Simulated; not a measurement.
InP: energy along a strain

InP, F-43m, a = 5.861 Å (as given, not relaxed at this level: 1.7 GPa). The program: r2SCAN, PAW, 500 eV, Γ-centred 8×8×8 mesh on 2 atoms, Gaussian smearing 0.05 eV; no spin polarisation. Cell vectors (Å): 0.000 2.930 2.930; 2.930 0.000 2.930; 2.930 2.930 0.000. The cell is strained by x per cent times the pattern (0 0 0 0 1 0) in the order xx yy zz yz xz xy (engineering shears), with fractional coordinates held. y is the free energy over the start, V0 = 25.167 Å³/atom. Symmetry makes y even in x.

| x (%) | y (meV/atom) |
| --- | --- |
| -4.00 | 9.54 |
| -2.00 | 2.38 |
| 0.00 | 0.00 |
| 0.50 | 0.15 |
| 1.00 | ? |
| 1.50 | 1.34 |
| 2.50 | 3.72 |
| 3.00 | 5.36 |
| 3.50 | 7.30 |

**Question.** Fit y = c2 x² + c4 x⁴ to the other rows, get the stiffness along the pattern, and predict the missing energy.

**Answer.** Least squares on the rows shown. y = 0.5947 x² + 9.736×10⁻⁵ x⁴. The clamped-ion stiffness p·C·p = 2 × 5.947 eV × 160.2 / 25.167 Å³ = 76 GPa, which is C55 in these axes (C44 of the cubic crystal) (second derivative at the start, which stands under stress). At x = 1.00 the fit asked for gives 0.59 meV/atom. The run gave 0.60 meV/atom, so the fit is 0.01 meV/atom too low, a small miss on the scale of the series.

The energy rises almost as a pure parabola, and even at the largest strain the quartic term contributes very little. This does not mean the bonds themselves are harmonic. With the sublattices held in place, this shear lengthens two of the four In–P bonds around each atom and shortens the other two, so the odd anharmonic terms of the stretched and compressed pairs cancel.

The same geometry explains the stiffness. The clamped lattice has to pay for bond stretching, whereas in the real crystal the In and P sublattices shift against each other and turn much of that strain into softer bond-angle bending. The 76 GPa therefore lies well above the measured C44 of InP, as expected for a response without internal relaxation, and the gap is not in itself a failure of the functional. The predicted point mainly tests the quadratic coefficient, since the quartic term is negligible at such a small strain, and the miss is no larger than the last printed digit of the energies.

Time and hardware: 8 of the runs behind this (r2SCAN single point; inputs of 2 atoms) took 8.3 to 17 s of wall time each (median 12 s), on one thread of Arm Neoverse V2 or Intel Xeon at 2.7 GHz. Launch command: `dft run input.yaml --threads 1 --pin off --max-ram 2560MiB --backend cpu --events-out ev --progress --plain --runs-dir out`. The hosts were shared, so the times are rough. The program was a development build.
